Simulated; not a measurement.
Two runs on AgBiS$_{2}$

The cell is the one relaxed in the Materials Project (mp-29678), not relaxed further here; entries there can be hypothetical.

First run: DFT, PBEsol, all-electron LAPW, scalar-relativistic.

Command: `dft run input.yaml --threads 1 --pin off --max-ram 4096MiB --backend cpu --events-out ev --progress --plain --runs-dir out` The run took 2.7 min on 1 thread of Arm Neoverse V1 (shared host), peak memory 0.73 GiB.

```yaml
crystal:
  lattice:
    - [2.024872202, 1.1690605109, 6.3696899791]
    - [-2.024872202, 1.1690605109, 6.3696899791]
    - [0.0, -2.3381210218, 6.3696899791]
  atoms:
    - { symbol: Ag, position: [0.5, 0.5, 0.5] }
    - { symbol: Bi, position: [0.0, 0.0, 0.0] }
    - { symbol: S, position: [0.247407, 0.247407, 0.247407] }
    - { symbol: S, position: [0.752593, 0.752593, 0.752593] }
kpoints:
  mp_grid: { grid: [8, 8, 8] }
  band_path:
    path:
      - [0.0, 0.0, 0.0]
      - [0.5, 0.5, 0.5]
      - [0.8108766232, 0.1891233768, 0.5]
      - [0.5, -0.1891233768, 0.1891233768]
      - [0.5, 0.0, 0.0]
      - [0.0, 0.0, 0.0]
      - [0.3445616884, -0.3445616884, 0.0]
      - [0.6554383116, 0.0, 0.3445616884]
      - [0.5, 0.0, 0.5]
    npoints: 14
scf:
  occupations: { method: fermi_dirac, width: 0.03 }
hamiltonian:
  xc: pbesol
  pseudopotentials: { kind: all_electron, lapw: { basis_error: 0.0005 } }
output:
  forces: true
  stress: true
  eigenvalues: true
  fatbands: true
  populations: true
  dos: { projected: true, de: 0.2, e_range: [-14, 8] }
```

Result: converged; pressure -3.78 GPa; largest force 0.100 eV/Å; gap on the k mesh 0.43 eV; 10 SCF iterations.

No spin–orbit coupling, which matters for the heavy atoms here.

A second input differs as follows:

```diff
@@ -25,6 +25,7 @@
 scf:
   occupations: { method: fermi_dirac, width: 0.03 }
+  max_iter: 50
 hamiltonian:
-  xc: pbesol
+  xc: scan0x
   pseudopotentials: { kind: all_electron, lapw: { basis_error: 0.0005 } }
 output:
@@ -32,6 +33,4 @@
   stress: true
   eigenvalues: true
-  fatbands: true
   populations: true
-  dos: { projected: true, de: 0.2, e_range: [-14, 8] }
```

Q: What is wrong with it, and what does the program do?

A: The fault is an unknown functional. The run refused before any iteration. The log ends:
```
28 | hamiltonian:
29 |   xc: scan0x
   |       ^ hamiltonian.xc: unknown variant `scan0x`, expected one of `lda`, `lda-pw`, `pw92`, `pbe`, `pbesol`, `rpbe`, `revpbe`, `blyp`, `pbe0`, `revpbe0`, `b3lyp`, `b3lyp5`, `hse06`, `wpbeh`, `hiss`, `lc_wpbe`, `cam_b3lyp`, `hf`, `r2scan`, `r2scanh`, `r2scan0`, `r2scan50`
30 |   pseudopotentials: { kind: all_electron, lapw: { basis_error: 0.0005 }…
31 | output:
   |
```
